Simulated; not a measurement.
A relaxed cell of Hf3Ge is given with its symmetry left out. It was relaxed at this level from a Materials Project cell.

These are results of DFT PBE, scalar-relativistic, plane waves, PAW, not measurements. Cutoff 420 eV, Γ-centred mesh, Gaussian smearing, no spin polarisation.

```
CELL_PARAMETERS angstrom
-2.09374 2.09374 4.64381
2.09374 -2.09374 4.64381
2.09374 2.09374 -4.64381
ATOMIC_POSITIONS crystal
Hf 0.75000 0.25000 0.50000
Hf 0.25000 0.75000 0.50000
Hf 0.50000 0.50000 0.00000
Ge 0.00000 0.00000 0.00000
```

The zero of energy is the elements' standard structures at the same level; no fitted shifts are applied.

(1) Find its symmetry and describe it.

(2) What is its formation energy per atom?

(3) Is it a metal?

Results:

(1) I4/mmm (No. 139), the TiAl3 (D0_22) type. Conventional cell: a = 4.187 Å, c = 9.288 Å. Hf on a site of symmetry -4m2 has 8 Hf at 2.96–3.13 Å and 4 Ge at 3.13 Å; Hf on a site of symmetry 4/mmm is surrounded by 4 Ge at 2.96 Å and 8 Hf at 3.13 Å; Ge has 12 Hf at 2.96–3.13 Å.

(2) −0.25 eV/atom. It lies below the elements, which doesn't yet make it stable against other compounds or structures.

(3) Yes, bands cross the Fermi level on the 16×16×16 mesh.

The last run used a 16×16×16 mesh for its 4-atom cell and Gaussian smearing of 0.10 eV. Spin–orbit coupling, which can matter for Hf, is left out. A structure relaxed within its symmetry needn't be a true minimum.

Wall time of the runs with 4 atoms in the input, where recorded: PBE single point, 16 s; PBE cell relaxation, 7.6 min. They ran on one thread of Intel Xeon at 2.7 GHz. Launch command: `dft run input.yaml --threads 1 --pin off --max-ram 2560MiB --backend cpu --events-out ev --progress --plain --runs-dir out`. This isn't a like-for-like benchmark. The hosts were shared, so the times are rough. The program was a development build.
